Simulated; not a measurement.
Piezoelectric tensor of BP at 15 GPa (stress–strain coefficients)

Method: DFT LDA, scalar-relativistic, plane waves, PAW. Cutoff 420 eV, 12×12×8 k-points (Γ-centred), fixed occupations. No spin polarisation.

The cell, relaxed at 15 GPa:
```
CELL_PARAMETERS angstrom
3.08010 0.00000 0.00000
-1.54005 2.66744 0.00000
0.00000 0.00000 5.11708
ATOMIC_POSITIONS crystal
B 0.66667 0.33333 0.50074
B 0.33333 0.66667 0.00074
P 0.66667 0.33333 0.87426
P 0.33333 0.66667 0.37426
```

Other phases may be more stable at this pressure. The bands were filled as in an insulator; under compression the gap may have closed between mesh points.

**Question.** Give the relaxed-ion proper piezoelectric stress tensor e_iJ (C/m², Voigt columns xx yy zz yz xz xy).

**Answer.**
```
x    0.000  0.000  0.000  0.000  0.146  0.000
y    0.000  0.000  0.000  0.146  0.000  0.000
z    0.184  0.184 -0.380  0.000  0.000  0.000
```
Signs follow the orientation of the cell as given.

**Question.** With the elastic constants (GPa, Voigt order)
```
509.6 109.4  64.0   0.0   0.0   0.0
109.4 509.6  64.0   0.0   0.0   0.0
 64.0  64.0 580.5   0.0   0.0   0.0
  0.0   0.0   0.0 145.5   0.0   0.0
  0.0   0.0   0.0   0.0 145.5   0.0
  0.0   0.0   0.0   0.0   0.0 200.1
```
find the strain coefficients d = e·C⁻¹ (pC/N).

**Answer.**
```
x    0.00  0.00  0.00  0.00  1.00  0.00
y    0.00  0.00  0.00  1.00  0.00  0.00
z    0.37  0.37 -0.74  0.00  0.00  0.00
```

This wurtzite form isn't the usual stable structure of the compound at low pressure.

Cost: 1 run of about 3.9 core-minutes, on Intel Xeon Platinum 8488C (Sapphire Rapids) (shared hosts).